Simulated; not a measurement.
**CeSiRu, settings compared**

The input file (plane waves):

```yaml
crystal:
  lattice:
    - [4.198272, 0.0, 0.0]
    - [0.0, 4.198272, 0.0]
    - [0.0, 0.0, 6.896089]
  atoms:
    - { symbol: Ru, position: [0.75, 0.25, 0.0] }
    - { symbol: Ru, position: [0.25, 0.75, 0.0] }
    - { symbol: Ce, position: [0.25, 0.25, 0.676] }
    - { symbol: Ce, position: [0.75, 0.75, 0.324] }
    - { symbol: Si, position: [0.25, 0.25, 0.173] }
    - { symbol: Si, position: [0.75, 0.75, 0.827] }
  symmetry: { tolerance: 0.0003 }
kpoints:
  mp_grid: { grid: [4, 4, 3], shift: [0, 0, 0] }
magnetization:
  spin_polarized: false
scf:
  occupations: { method: fermi_dirac }
hamiltonian:
  pseudopotentials: { kind: paw }
  xc: pbe
basis:
  ecutwfc: 420
output:
  forces: true
  stress: true
  eigenvalues: true
```

Run with:

```bash
dft run input.yaml --threads 1 --pin off --max-ram 2560MiB --backend cpu --events-out ev --progress --plain --runs-dir out
```

Origin of the cell: a database entry, scaled a little.

The smearing width isn't typed, so it takes its default of 0.1 eV.

Output of this run (shortened):

```
SCF iter   1: F=—  HF=-26184.760105 eV  Δρ=5.91e-3  dr2=3.11e-2
SCF iter   2: F=—  HF=-26184.763754 eV  Δρ=3.33e-3  dr2=8.62e-3
SCF iter   3: F=—  HF=-26184.766536 eV  Δρ=9.26e-4  dr2=1.32e-3
SCF iter   4: F=—  HF=-26184.766514 eV  Δρ=4.56e-4  dr2=4.43e-4
SCF iter   5: F=—  HF=-26184.766537 eV  Δρ=3.23e-4  dr2=9.04e-5
SCF iter   6: F=—  HF=-26184.766497 eV  Δρ=5.49e-5  dr2=9.13e-6
SCF iter   7: F=—  HF=-26184.766496 eV  Δρ=1.34e-5  dr2=3.73e-7
SCF iter   8: F=-26184.766496 eV  HF=-26184.766496 eV  Δρ=4.16e-6  dr2=4.00e-8
SCF 1 converged in 8 iterations: F = -26184.766496 eV  dr2 = 4.00e-8
SCF converged after 8 iterations
Free energy (F): -26184.766496 eV
Harris-Foulkes:  -26184.766496 eV  (|F-HF|=3.52e-8)
Internal energy: -26184.353679 eV  (E = F + TS)
E sigma→0 (E₀):  -26184.560087 eV
Entropy (-TS):   -0.412818 eV (-68.803 meV/atom)
Fermi energy:    14.447624 eV
--- Per-component energies (eV) ---
  E_band       = -316.083476
  E_kinetic    = 1863.378028
  E_local      = -6030.597281  (includes V_loc(G=0)·N_el)
  E_nonlocal   = 650.201139
  E_hartree    = 2325.890927
  E_xc         = -943.143090
  E_vxc        = -1074.304333  (∫ρ·V_xc dr)
  E_paw        = -18902.905875  (= ΣΔE_a)
  E_vpaw       = -376.539209  (= ΣTr[D̂ρ^β])
  E_aug_tail   = -0.000325  (compensation charges beyond the density's cutoff)
  E_ewald      = -5147.177202
  E_smearing   = -0.412818  (= −TS)
  Σ components = -26184.766496   (vs F -26184.766496, Δ=0.00e0)
--- Forces (eV/Å), atoms counted from 1 ---
  atom   1  Ru     0.000000     0.000000     0.000000
  atom   2  Ru     0.000000     0.000000    -0.000000
  atom   3  Ce     0.000000     0.000000     0.140089
  atom   4  Ce     0.000000     0.000000    -0.140089
  atom   5  Si     0.000000     0.000000     0.615957
  atom   6  Si     0.000000     0.000000    -0.615957
  max |Σ_I F_I| component: 0.00e0 eV/Å
--- Stress (GPa, compression-positive) ---
        0.542310       0.000000       0.000000
        0.000000       0.542310       0.000000
        0.000000       0.000000      -0.639045
  P = ⅓ Tr σ = 0.1485 GPa (1.485 kbar)
```

The same input was run again with these changes:

1. `scf.mixing.preconditioner` default → kerker_dos; `kpoints.mp_grid.grid` [4, 4, 3] → [1, 1, 1]
2. `basis.xc_grid` default → 1; `hamiltonian.dispersion` default → d3bj
3. `scf.convergence.dr2_threshold` default → 1.0e-11; `hamiltonian.hubbard` default → { sites: [{ species: Ce, l: f, u_eff: 2.0 }], double_counting: fll }
4. `scf.max_iter` default → [1, 2]

| run | end | SCF iterations | P (GPa) | max force component (eV/Å) | moment (μB) | ΔE(σ→0) (meV/atom) |
| --- | --- | --- | --- | --- | --- | --- |
| base | converged | 8 | 0.15 | 0.616 | – | 0 |
| 1 | converged | 20 | 6.37 | 0.852 | – | 819.85 |
| 2 | converged | 8 | -3.60 | 0.591 | – | – |
| 3 | converged | 31 | -0.22 | 0.640 | – | – |
| 4 | input refused | 0 | – | – | – | – |

Energies are compared only where functional, datasets, charge and starting cell are the same.

Not properties of the system: run 1 (too coarse or loose: `kpoints.mp_grid.grid` = [1, 1, 1]).

Caveats of the base run: f shells without a U or exact exchange are poorly placed; no spin polarisation, so a magnetic state may lie lower; no spin-orbit coupling, though heavy elements are present; the k mesh is coarse if the cell is a metal.

The base run ran for 5.1 s on 1 thread of Arm Neoverse V1, on a shared host, peak memory 0.41 GiB, from the program's own first density.
